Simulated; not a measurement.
Wanted: the native input for a run.

- Task: relaxation of cell and atoms
- Functional: PBEsol
- Potentials or basis: built-in PAW
- Cutoff: 420 eV (not typed: the program's choice for these potentials)
- k mesh: 5 × 5 × 5
- Occupations: fermi-dirac, width 0.05 eV
- Spin: no spin polarisation
- Target pressure: 2 GPa
- Target pressure (GPa): 2

MgCu2:

```
Cu Mg
1.0
     0.00000    3.51050    3.51050
     3.51050    0.00000    3.51050
     3.51050    3.51050    0.00000
Cu Mg
4 2
Direct
  0.12500 0.62500 0.12500
  0.12500 0.12500 0.62500
  0.62500 0.12500 0.12500
  0.12500 0.12500 0.12500
  0.75000 0.75000 0.75000
  0.50000 0.50000 0.50000
```

One way to write it, as run:

input.yaml

```yaml
crystal:
  lattice:
    - [0.0, 3.5105, 3.5105]
    - [3.5105, 0.0, 3.5105]
    - [3.5105, 3.5105, 0.0]
  atoms:
    - { symbol: Cu, position: [0.125, 0.625, 0.125] }
    - { symbol: Cu, position: [0.125, 0.125, 0.625] }
    - { symbol: Cu, position: [0.625, 0.125, 0.125] }
    - { symbol: Cu, position: [0.125, 0.125, 0.125] }
    - { symbol: Mg, position: [0.75, 0.75, 0.75] }
    - { symbol: Mg, position: [0.5, 0.5, 0.5] }
hamiltonian:
  xc: pbesol
  pseudopotentials: { kind: paw }
kpoints:
  mp_grid: { grid: [5, 5, 5] }
scf:
  occupations: { method: fermi_dirac, width: 0.05 }
output:
  forces: true
  stress: true
  eigenvalues: true
relax:
  f_tol: 0.01
  max_steps: 40
  cell: { stress_tol: 0.05, p_target: 2.0 }
```

Potentials or basis: built-in PAW.

The run is started by

```bash
$ dft run input.yaml --threads 2 --pin off --max-ram 5632MiB --backend cpu --events-out ev --progress --plain --runs-dir out
```

It gave:

* Relaxed volume: 13.70 Å³/atom
* Relaxed cell: a = 4.881 Å, b = 4.881 Å, c = 4.881 Å, α = 60.00°, β = 60.00°, γ = 60.00°
* Space group after relaxing (to 0.05 Å): Fd-3m (No. 227)
* Energy change on relaxing (the enthalpy is what falls): -3.0 meV/atom
* Ionic steps: 5
* Pressure after relaxing: 2.0 GPa
* Band gap on the k mesh: none (metal or under the smearing width)

Caveat: the plane-wave basis is chosen anew once the cell has moved, so the energies of steps on either side of that aren't comparable; the PAW data sets come from PBE, with cores solved anew for the run's functional, which leaves a small shift of forces and pressure.

Run time: 7.4 s on 2 threads of Arm Neoverse V2 (shared host), peak memory 0.39 GiB.
